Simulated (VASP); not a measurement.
# Cs2SnBr6 (Fm-3m) in VASP: band structure with PBEsol

Aim: the band structure of Cs2SnBr6 with PBEsol.

All numbers are computed with VASP 6.6.1; they aren't measurements. Logs are shortened: lines on timing, memory, paths and dates and some standing lists are left out, and cuts for length are marked.

**1. Starting point**

Symmetry: Fm-3m, No. 225, cubic system. The conventional cell has a = 10.986 Å, b = 10.986 Å, c = 10.986 Å, α = 90.00°, β = 90.00°, γ = 90.00°. Around Cs (site symmetry -43m) lie 12 Br at 3.89 Å. Sn (site symmetry m-3m) has 6 Br at 2.63 Å as nearest neighbours. Br (site symmetry 4mm) is surrounded by 1 Sn at 2.63 Å.

The cell is a database's computed one.

**2. Band structure, PBEsol**

POSCAR

```
Cs2SnBr6
1.0
    0.0000000000      5.4931416100      5.4931416100
    5.4931416100      0.0000000000      5.4931416100
    5.4931416100      5.4931416100      0.0000000000
Cs Sn Br
2 1 6
Direct
    0.7500000000      0.7500000000      0.7500000000
    0.2500000000      0.2500000000      0.2500000000
    0.0000000000      0.0000000000      0.0000000000
    0.2393516100      0.2393516100      0.7606483900
    0.7606483900      0.7606483900      0.2393516100
    0.7606483900      0.2393516100      0.2393516100
    0.2393516100      0.7606483900      0.2393516100
    0.2393516100      0.7606483900      0.7606483900
    0.7606483900      0.2393516100      0.7606483900
```

INCAR.step1

```
PREC = Accurate
ENCUT = 520
EDIFF = 1E-7
ISMEAR = 0
SIGMA = 0.02
LREAL = F
LASPH = T
NELM = 60
ALGO = Fast
ISIF = 2
LWAVE = F
LCHARG = T
GGA = PS
NBANDS = 47
```

KPOINTS.step1

```
regular mesh
0
Gamma
  4 4 4
```

INCAR.step2

```
PREC = Accurate
ENCUT = 520
EDIFF = 1E-7
ISMEAR = 0
SIGMA = 0.05
LREAL = F
LASPH = T
NELM = 60
ALGO = Fast
ISIF = 2
LWAVE = F
LCHARG = F
GGA = PS
NBANDS = 47
ICHARG = 11
```

KPOINTS.step2

```
path GXWKGLUWLK,UX
15
line-mode
reciprocal
 0.0000000000  0.0000000000  0.0000000000  G
 0.5000000000  0.0000000000  0.5000000000  X

 0.5000000000  0.0000000000  0.5000000000  X
 0.5000000000  0.2500000000  0.7500000000  W

 0.5000000000  0.2500000000  0.7500000000  W
 0.3750000000  0.3750000000  0.7500000000  K

 0.3750000000  0.3750000000  0.7500000000  K
 0.0000000000  0.0000000000  0.0000000000  G

 0.0000000000  0.0000000000  0.0000000000  G
 0.5000000000  0.5000000000  0.5000000000  L

 0.5000000000  0.5000000000  0.5000000000  L
 0.6250000000  0.2500000000  0.6250000000  U

 0.6250000000  0.2500000000  0.6250000000  U
 0.5000000000  0.2500000000  0.7500000000  W

 0.5000000000  0.2500000000  0.7500000000  W
 0.5000000000  0.5000000000  0.5000000000  L

 0.5000000000  0.5000000000  0.5000000000  L
 0.3750000000  0.3750000000  0.7500000000  K

 0.6250000000  0.2500000000  0.6250000000  U
 0.5000000000  0.0000000000  0.5000000000  X
```

Potentials or basis: VASP PAW PBE potentials, release 64 (Cs_sv, Sn_d, Br).

The run is started by

```sh
$ cat potpaw_PBE.64/Cs_sv/POTCAR potpaw_PBE.64/Sn_d/POTCAR potpaw_PBE.64/Br/POTCAR > POTCAR
$ cp INCAR.step1 INCAR
$ cp KPOINTS.step1 KPOINTS
$ mpirun -np 1 vasp_std > vasp.out
$ cp INCAR.step2 INCAR
$ cp KPOINTS.step2 KPOINTS
$ mpirun -np 1 vasp_std > vasp.out
```

OUTCAR:

```text
PREC = Accurate
   ENCUT = 520
   EDIFF = 1E-7
   ISMEAR = 0
   LREAL = F
   LASPH = T
   NELM = 60
   ISIF = 2
   GGA = PS
   ICHARG = 11

 ion  position               nearest neighbor table
   1  0.750  0.750  0.750-
   2  0.250  0.250  0.250-
   3  0.000  0.000  0.000-   4 2.63   5 2.63   6 2.63   7 2.63   8 2.63   9 2.63
   4  0.239  0.239  0.761-   3 2.63
   5  0.761  0.761  0.239-   3 2.63
   6  0.761  0.239  0.239-   3 2.63
   7  0.239  0.761  0.239-   3 2.63
   8  0.239  0.761  0.761-   3 2.63
   9  0.761  0.239  0.761-   3 2.63

  LATTYP: Found a face centered cubic cell.
 ALAT       =    10.9862832200

  Lattice vectors:

 A1 = (   0.0000000000,   5.4931416100,   5.4931416100)
 A2 = (   5.4931416100,   0.0000000000,   5.4931416100)
 A3 = (   5.4931416100,   5.4931416100,   0.0000000000)

Analysis of symmetry for initial positions (statically):
=====================================================================
 Subroutine PRICEL returns:
 Original cell was already a primitive cell.

 Routine SETGRP: Setting up the symmetry group for a
 face centered cubic supercell.

 Subroutine GETGRP returns: Found 48 space group operations
 (whereof 48 operations were pure point group operations)
 out of a pool of 48 trial point group operations.

The static configuration has the point symmetry O_h .

Analysis of symmetry for dynamics (positions and initial velocities):
=====================================================================
 Subroutine PRICEL returns:
 Original cell was already a primitive cell.

 Routine SETGRP: Setting up the symmetry group for a
 face centered cubic supercell.

 Subroutine GETGRP returns: Found 48 space group operations
 (whereof 48 operations were pure point group operations)
 out of a pool of 48 trial point group operations.

The dynamic configuration has the point symmetry O_h .

 Subroutine INISYM returns: Found 48 space group operations
 (whereof 48 operations are pure point group operations),
 and found     1 'primitive' translations

----------------------------------------------------------------------------------------

                                     Primitive cell

  volume of cell :     331.5068

  direct lattice vectors                    reciprocal lattice vectors
     0.000000000  5.493141610  5.493141610    -0.091022594  0.091022594  0.091022594
     5.493141610  0.000000000  5.493141610     0.091022594 -0.091022594  0.091022594
     5.493141610  5.493141610  0.000000000     0.091022594  0.091022594 -0.091022594

  length of vectors
     7.768475365  7.768475365  7.768475365     0.157655758  0.157655758  0.157655758

  position of ions in fractional coordinates (direct lattice)
     0.750000000  0.750000000  0.750000000
     0.250000000  0.250000000  0.250000000
     0.000000000  0.000000000  0.000000000
     0.239351610  0.239351610  0.760648390
     0.760648390  0.760648390  0.239351610
     0.760648390  0.239351610  0.239351610
     0.239351610  0.760648390  0.239351610
     0.239351610  0.760648390  0.760648390
     0.760648390  0.239351610  0.760648390

  ion indices of the primitive-cell ions
   primitive index   ion index
                 1           1
                 2           2
                 3           3
                 4           4
                 5           5
                 6           6
                 7           7
                 8           8
                 9           9

----------------------------------------------------------------------------------------

 KPOINTS: path GXWKGLUWLK,UX

Interpolating k-points between supplied coordinates.

 Line segments in fractional coordinates (reciprocal lattice):
    0.000000  0.000000  0.000000  ...  0.500000  0.000000  0.500000
    0.500000  0.000000  0.500000  ...  0.500000  0.250000  0.750000
    0.500000  0.250000  0.750000  ...  0.375000  0.375000  0.750000
    0.375000  0.375000  0.750000  ...  0.000000  0.000000  0.000000
    0.000000  0.000000  0.000000  ...  0.500000  0.500000  0.500000
    0.500000  0.500000  0.500000  ...  0.625000  0.250000  0.625000
    0.625000  0.250000  0.625000  ...  0.500000  0.250000  0.750000
    0.500000  0.250000  0.750000  ...  0.500000  0.500000  0.500000
    0.500000  0.500000  0.500000  ...  0.375000  0.375000  0.750000
    0.625000  0.250000  0.625000  ...  0.500000  0.000000  0.500000

 Generated    15 points on each line segment, for a total of    150 k-points:

 Following reciprocal coordinates:
            Coordinates               Weight
  0.000000  0.000000  0.000000      0.006667
  0.035714  0.000000  0.035714      0.006667
  0.071429  0.000000  0.071429      0.006667
  0.107143  0.000000  0.107143      0.006667
  0.142857  0.000000  0.142857      0.006667
  0.178571  0.000000  0.178571      0.006667
[... 16 lines left out ...]
  0.500000  0.125000  0.625000      0.006667
  0.500000  0.142857  0.642857      0.006667
 [... further k-points ...]
   k-points           NKPTS =    150   k-points in BZ     NKDIM =    150   number of bands    NBANDS=     47
   number of dos      NEDOS =    301   number of ions     NIONS =      9
   total plane-waves  NPLWV = 216000
   dimension x,y,z NGX =    60 NGY =   60 NGZ =   60
   dimension x,y,z NGXF=   120 NGYF=  120 NGZF=  120
   ions per type =               2   1   6
   NGX,Y,Z   is equivalent  to a cutoff of  12.84, 12.84, 12.84 a.u.
   NGXF,Y,Z  is equivalent  to a cutoff of  25.68, 25.68, 25.68 a.u.
 SYSTEM =  unknown system
   PREC   = accura    normal or accurate (medium, high low for compatibility)
   ISTART =      0    job   : 0-new  1-cont  2-samecut
   ICHARG =     11    charge: 1-file 2-atom 10-const
   ISPIN  =      1    spin polarized calculation?
   LNONCOLLINEAR =      F non collinear calculations
   LSORBIT =      F    spin-orbit coupling
   LASPH  =      T    aspherical Exc in radial PAW
   ENCUT  =  520.0 eV  38.22 Ry    6.18 a.u.  14.44 14.44 14.44*2*pi/ulx,y,z
   NELM   =     60;   NELMIN=  2; NELMDL=  0     # of ELM steps
   EDIFF  = 0.1E-06   stopping-criterion for ELM
   LREAL  =      F    real-space projection
   EDIFFG = 0.1E-05   stopping-criterion for IOM
   NSW    =      0    number of steps for IOM
   IBRION =     -1    ionic relax: 0-MD 1-quasi-New 2-CG
   NFREE  =      0    steps in history (QN), initial steepest desc. (CG)
   ISIF   =      2    stress and relaxation
   ISYM   =      2    0-nonsym 1-usesym 2-fastsym
   POTIM  = 0.5000    time-step for ionic-motion
   TEBEG  =    0.0;   TEEND  =   0.0 temperature during run
   PSTRESS=    0.0 pullay stress
   NELECT =      74.0000    total number of electrons
   NUPDOWN=      -1.0000    fix difference up-down
   EMIN   =  10.00;   EMAX   =-10.00  energy-range for DOS
   EFERMI =   0.00;   METHOD = LEGACY
   ISMEAR =     0;   SIGMA  =   0.05  broadening in eV -4-tet -1-fermi 0-gaus
   EFERMI_NEDOS =   21; number of points for ismear=-14 and -15
   IALGO  =     68    algorithm
   IMIX   =      4    mixing-type and parameters
     AMIX     =   0.40;   BMIX     =  1.00
     AMIX_MAG =   1.60;   BMIX_MAG =  1.00
  volume/ion in A,a.u.               =      36.83       248.57
  Fermi-wavevector in a.u.,A,eV,Ry     =   0.993088  1.876665 13.418402  0.986225
  Thomas-Fermi vector in A             =   2.124946
   LORBIT       =      0    0 simple, 1 ext, 2 COOP (PROOUT), +10 PAW based schemes
   GGA     = PS    functional components
   LHFCALC =     F    Hartree Fock is set to
   AEXX    =    0.0000 exact exchange contribution
   IVDW    =     0    specifies the selected vdW correction
   LEPSILON=     F    determine dielectric tensor
   LRPA    =     F    only Hartree local field effects (RPA)
 non-spin polarized calculation
 RMM-DIIS sequential band-by-band and
 Gauss-broadening in eV      SIGMA  =   0.05
  energy-cutoff  :      520.00
  volume of cell :      331.51
 maximum number of plane-waves:      8980
 NGX is ok and might be reduce to    60

 number of electron      73.9999993 magnetization

 Free energy of the ion-electron system (eV)
  ---------------------------------------------------
  ext. energy  EPLUGINS =         0.00000000
  ---------------------------------------------------
  free energy    TOTEN  =       -28.76026094 eV

  energy without entropy =      -28.76026094  energy(sigma->0) =      -28.76026094

 E-fermi :   0.0593     XC(G=0):  -8.1264

 val. band max:       -0.2068001754   @ k =   0.0000   0.0000   0.0000
 cond. band min:       1.1734887602   @ k =   0.0000   0.0000   0.0000
 fundamental gap:      1.3802889356
 Fermi energy:         0.0592849128

 k-point     1 :       0.0000    0.0000    0.0000
  band No.  band energies     occupation
      1     -21.0017      2.00000
      2     -21.0017      2.00000
      3     -20.8961      2.00000
      4     -20.8961      2.00000
      5     -20.8961      2.00000
      6     -19.6980      2.00000
[... 39 lines left out ...]
     46       6.2860      0.00000
     47       6.2874      0.00000

 k-point     2 :       0.0357    0.0000    0.0357
  band No.  band energies     occupation
      1     -21.0017      2.00000
      2     -21.0017      2.00000
      3     -20.8961      2.00000
      4     -20.8961      2.00000
      5     -20.8961      2.00000
      6     -19.6980      2.00000
[... 39 lines left out ...]
     46       6.2981      0.00000
     47       6.3005      0.00000

 k-point     3 :       0.0714    0.0000    0.0714
  band No.  band energies     occupation
      1     -21.0017      2.00000
      2     -21.0017      2.00000
      3     -20.8961      2.00000
      4     -20.8961      2.00000
      5     -20.8961      2.00000
      6     -19.6978      2.00000
[... 39 lines left out ...]
     46       6.3329      0.00000
     47       6.3435      0.00000

 k-point     4 :       0.1071    0.0000    0.1071
  band No.  band energies     occupation
      1     -21.0017      2.00000
      2     -21.0017      2.00000
      3     -20.8961      2.00000
      4     -20.8961      2.00000
      5     -20.8961      2.00000
      6     -19.6976      2.00000
[... 939 lines left out ...]
     46       7.0363      0.00000
     47       7.1458      0.00000

 k-point    23 :       0.5000    0.1250    0.6250
  band No.  band energies     occupation
      1     -21.0018      2.00000
      2     -21.0017      2.00000
      3     -20.8961      2.00000
      4     -20.8961      2.00000
      5     -20.8961      2.00000
      6     -19.6934      2.00000
[... 39 lines left out ...]
     46       7.0460      0.00000
     47       7.1680      0.00000

 k-point    24 :       0.5000    0.1429    0.6429
  band No.  band energies     occupation
      1     -21.0018      2.00000
      2     -21.0017      2.00000
      3     -20.8961      2.00000
      4     -20.8961      2.00000
      5     -20.8961      2.00000
      6     -19.6932      2.00000
[... 39 lines left out ...]
     46       7.0446      0.00000
     47       7.1315      0.00000

 [... further k-points ...]

------------------------ aborting loop because EDIFF is reached ----------------------------------------

  FORCE on cell =-STRESS in cart. coord.  units (eV):
  Direction    XX          YY          ZZ          XY          YZ          ZX
  --------------------------------------------------------------------------------------
  -------------------------------------------------------------------------------------
  Total       -2.0224732     -2.0224732     -2.0224732      0.0000000     -0.0000000      0.0000000
  in kB       -9.7746447     -9.7746447     -9.7746447      0.0000000     -0.0000000      0.0000000
  external PRESSURE =      -9.7746447 kB  Pullay stress =       0.0000000 kB

 VOLUME and BASIS-vectors are now :
 -----------------------------------------------------------------------------
  energy-cutoff  :      520.00
  volume of cell :      331.51
      direct lattice vectors                 reciprocal lattice vectors
     0.000000000  5.493141610  5.493141610    -0.091022594  0.091022594  0.091022594
     5.493141610  0.000000000  5.493141610     0.091022594 -0.091022594  0.091022594
     5.493141610  5.493141610  0.000000000     0.091022594  0.091022594 -0.091022594

 POSITION                                       TOTAL-FORCE (eV/Angst)
 -----------------------------------------------------------------------------------
      8.23971      8.23971      8.23971        -0.000000     -0.000000      0.000000
      2.74657      2.74657      2.74657         0.000000     -0.000000     -0.000000
      0.00000      0.00000      0.00000         0.000000      0.000000     -0.000000
      5.49314      5.49314      2.62958         0.000000      0.000000      0.001615
      5.49314      5.49314      8.35670         0.000000      0.000000     -0.001615
      2.62958      5.49314      5.49314         0.001615      0.000000      0.000000
      5.49314      2.62958      5.49314         0.000000      0.001615      0.000000
      8.35670      5.49314      5.49314        -0.001615      0.000000      0.000000
      5.49314      8.35670      5.49314         0.000000     -0.001615      0.000000
 -----------------------------------------------------------------------------------
    total drift:                               -0.000000     -0.000000      0.000000

  FREE ENERGIE OF THE ION-ELECTRON SYSTEM (eV)
  ---------------------------------------------------
  free  energy   TOTEN  =       -28.7602609354 eV

  energy  without entropy=      -28.7602609354  energy(sigma->0) =      -28.76026094
```

It took 47 min on 1 thread of Intel Xeon Platinum 8259CL at 2.50GHz (Skylake/Cascade Lake), shared host; peak memory 1.9 GiB.

What came out:

```yaml
Band_gap_on_the_k_mesh: 1.38 eV, direct
Band_gap_along_the_path: 1.38 eV, direct
```

Levels at the corners of the path, in eV from the valence-band top:
```tsv
point	band 35	band 36	band 37	band 38	band 39	band 40
Γ	0.00	0.00	0.00	1.38	4.90	5.16
X	-0.63	-0.63	-0.02	2.45	5.93	5.93
X	-0.63	-0.63	-0.02	2.45	5.93	5.93
W	-0.61	-0.28	-0.28	2.47	5.78	6.17
W	-0.61	-0.28	-0.28	2.47	5.78	6.17
K	-0.57	-0.48	-0.13	2.44	5.61	6.24
K	-0.57	-0.48	-0.13	2.44	5.61	6.24
Γ	0.00	0.00	0.00	1.38	4.90	5.16
Γ	0.00	0.00	0.00	1.38	4.90	5.16
L	-0.25	-0.24	-0.24	2.22	4.84	6.16
L	-0.25	-0.24	-0.24	2.22	4.84	6.16
U	-0.57	-0.48	-0.13	2.44	5.61	6.24
U	-0.57	-0.48	-0.13	2.44	5.61	6.24
W	-0.61	-0.28	-0.28	2.47	5.78	6.17
W	-0.61	-0.28	-0.28	2.47	5.78	6.17
L	-0.25	-0.24	-0.24	2.22	4.84	6.16
L	-0.25	-0.24	-0.24	2.22	4.84	6.16
K	-0.57	-0.48	-0.13	2.44	5.61	6.24
U	-0.57	-0.48	-0.13	2.44	5.61	6.24
X	-0.63	-0.63	-0.02	2.45	5.93	5.93
```

Caveat: the log is that of the step along the path at fixed density, whose energy, stress, charges and moments have no meaning; the PAW data sets were made with another functional, which shifts forces and pressure a little; spin-orbit coupling is left out, which moves the levels of the heavy elements.
